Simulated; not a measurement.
## AlGaAs2: competing structures

All numbers below come from an electronic-structure code, DFT PBE, scalar-relativistic, plane waves, PAW. All cells share a 420 eV cutoff and Γ-centred k meshes spaced at most about 0.3 Å⁻¹ (2π included). No spin polarisation.

Formation energies are uncorrected and refer to the elements' standard structures at the same level.

Temperature and zero-point effects are left out. Only the structures computed here compete, so a lower one can exist. Kohn–Sham gaps at this level usually fall short of measured ones. The reference form of As is held partly by dispersion forces, which this level lacks.

Invented guesses and database cells were relaxed alike, and ends that match in structure were merged. ΔE counts from the first row. Coordination counts As atoms around Al and Ga (those within 1.25 times the shortest such distance or 1.15 times the sum of covalent radii). The ends were matched against large subsets of the Crystallography Open Database and the Materials Project, so a missing match doesn't prove that a structure is unreported.

| # | reached from | type and space group | atoms | Å³/atom | coordination | ΔE (meV/atom) | gap on mesh (eV) | in databases |
| --- | --- | --- | --- | --- | --- | --- | --- | --- |
| 1 | a Materials Project cell | R3m (No. 160) | 4 | 23.6 | Al 4, Ga 4 | 0 | 0.68 | Materials Project |
| 2 | chalcopyrite type (I-42d) | chalcopyrite, I-42d (No. 122) | 8 | 23.6 | Al 4, Ga 4 | 1 | 0.99 | no match |
| 3 | Al and Ga ordered on zinc blende sites | P-4m2 (No. 115) | 4 | 23.6 | Al 4, Ga 4 | 1 | 0.86 | no match |
| 4 | Al and Ga ordered on wurtzite sites | P3m1 (No. 156) | 4 | 23.6 | Al 4, Ga 4 | 8 | 0.60 | no match |

The first two are tied within the noise. The first: Space group R3m (No. 160), trigonal, a = 4.057 Å, c = 19.865 Å. Al is surrounded by 4 As at 2.48 Å; Ga has 4 As at 2.49 Å; As on its first site has 1 Al at 2.48 Å and 3 Ga at 2.49 Å; As on its second site has 3 Al at 2.48 Å and 1 Ga at 2.49 Å. Its energy over the elements is −0.417 eV/atom. It lies below the elements, which doesn't yet make it stable against other compounds or structures. Materials Project cells can be hypothetical, and an observed structure of this formula, if there is one, may be missing.

```cif
data_structure
_symmetry_space_group_name_H-M 'P 1'
_symmetry_Int_Tables_number 1
_cell_length_a 7.0239
_cell_length_b 7.0239
_cell_length_c 7.0239
_cell_angle_alpha 33.574
_cell_angle_beta 33.574
_cell_angle_gamma 33.574
_cell_volume 94.40
loop_
_atom_site_label
_atom_site_type_symbol
_atom_site_fract_x
_atom_site_fract_y
_atom_site_fract_z
_atom_site_occupancy
Al1 Al 0.99974 0.99974 0.99974 1
Ga1 Ga 0.50014 0.50014 0.50014 1
As1 As 0.12468 0.12468 0.12468 1
As2 As 0.62545 0.62545 0.62545 1
```

The second: Space group I-42d (No. 122), tetragonal, a = 5.737 Å, c = 11.476 Å. Al has 4 As at 2.48 Å; Ga is surrounded by 4 As at 2.49 Å; As has 2 Al at 2.48 Å and 2 Ga at 2.49 Å. Counting As atoms around Al and Ga, the first and the second both have Al 4, Ga 4. Shaken at random and relaxed again, row 3 came back. Shaken at random and relaxed again, row 4 came back. Cells without such a test can be saddle points.
